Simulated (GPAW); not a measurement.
Runs of GPAW 26.7.0 on Zn. Symmetry: P6_3/mmc, No. 194, hexagonal system. The conventional cell has a = 2.670 Å, b = 2.670 Å, c = 4.966 Å, α = 90.00°, β = 90.00°, γ = 120.00°. Zn (site symmetry -6m2) has 12 Zn at 2.67 to 2.92 Å as nearest neighbours. 

```tsv
task	level	potentials or basis	cell	k mesh	smearing	convergence	supercell	supercell k mesh	displacement	relaxed first	gap on the mesh (eV)	pressure (GPa)	V0 of scaled cells (Å³/atom)	relaxed volume (Å³/atom)	B0 (GPa)
single point	LDA	the program's PAW data sets (release 1.2.1) made for this functional, pw	as given	11 × 11 × 6	gaussian 0.02 eV	-	-	-	-	-	none	(b)	-	-	-
phonons	RPBE+D3	the program's PAW data sets (release 1.2.1) made for this functional, pw	relaxed	11 × 11 × 6	fermi-dirac 0.05 eV	density=1e-06 eigenstates=1e-09	2 × 2 × 1	6 × 6 × 6	0.02	cell	none	0.0	-	-	-
equation of state	PBE	PAW data sets generated in the run's folder for this functional, pw	as given	8 × 8 × 4	fermi-dirac 0.05 eV	-	-	-	-	-	-	-	15.16	-	75
band structure	PBE	GPAW PAW data sets (gpaw-data 1.2.1), pw	as given	8 × 8 × 4	fermi-dirac 0.05 eV	-	-	-	-	-	-	-0.9	-	-	-
electron localisation function	r2SCAN	GPAW PAW data sets (gpaw-data 1.2.1), pw	as given	11 × 11 × 6	methfessel-paxton 0.2 eV	-	-	-	-	-	none	-4.4	-	-	-
relaxation of cell and atoms	AM05+D4	PAW data sets generated in the run's folder for this functional, pw	relaxed	8 × 8 × 4	fermi-dirac 0.05 eV	-	-	-	-	-	none	0.0	-	13.58	-
relaxation of cell and atoms	PBEsol+D3	PAW data sets generated in the run's folder for this functional, pw	relaxed	8 × 8 × 4	fermi-dirac 0.05 eV	-	-	-	-	-	none	0.0	-	(a)	-
equation of state	PBE	GPAW PAW data sets (gpaw-data 1.2.1), pw	as given	11 × 11 × 6	fermi-dirac 0.05 eV	-	-	-	-	-	-	-	15.14	-	75
```

Alike in all rows: no spin polarisation; cutoff (eV) 600.

Estimate the missing entries.

(a) 13.37; (b) -9.4.

Caveats: pairwise dispersion overbinds metals, which lowers pressure and volume (some runs); the cell was scaled at fixed shape and fractional positions, which overstates the stiffness of a crystal with free parameters, most of all of layers and chains (some runs); the real-space grid changes only in steps as the cell moves (some runs); phonon bands are interpolated from a small supercell (some runs); this smearing can pin the Fermi level at a band edge (some runs); the PAW data sets were made with another functional, which shifts forces and pressure a little (some runs); the volume moved by -11 % from the deposited cell, more than functionals usually miss (some runs).

A k mesh can miss the band edges.

A gap of «none» marks a metal or a gap under the smearing width.

Not every run made on this cell is shown here.

Time and hardware: 8 timed runs behind this needed 27 s to 16 min of wall time each (median 93 s), on one thread of Arm Neoverse V1 or Arm Neoverse V2. Among them: PBE band structure (2 atoms), 27 s; LDA single point (2 atoms), 32 s; PBEsol+D3 cell relaxation (2 atoms), 91 s; AM05+D4 cell relaxation (2 atoms), 2.5 min; PBE equation of state (2 runs, 2 atoms), 93 s to 3.5 min each; RPBE+D3 phonon run, 16 min. The times give a sense of scale, and aren't a controlled comparison. The hosts were shared, so the times are rough.
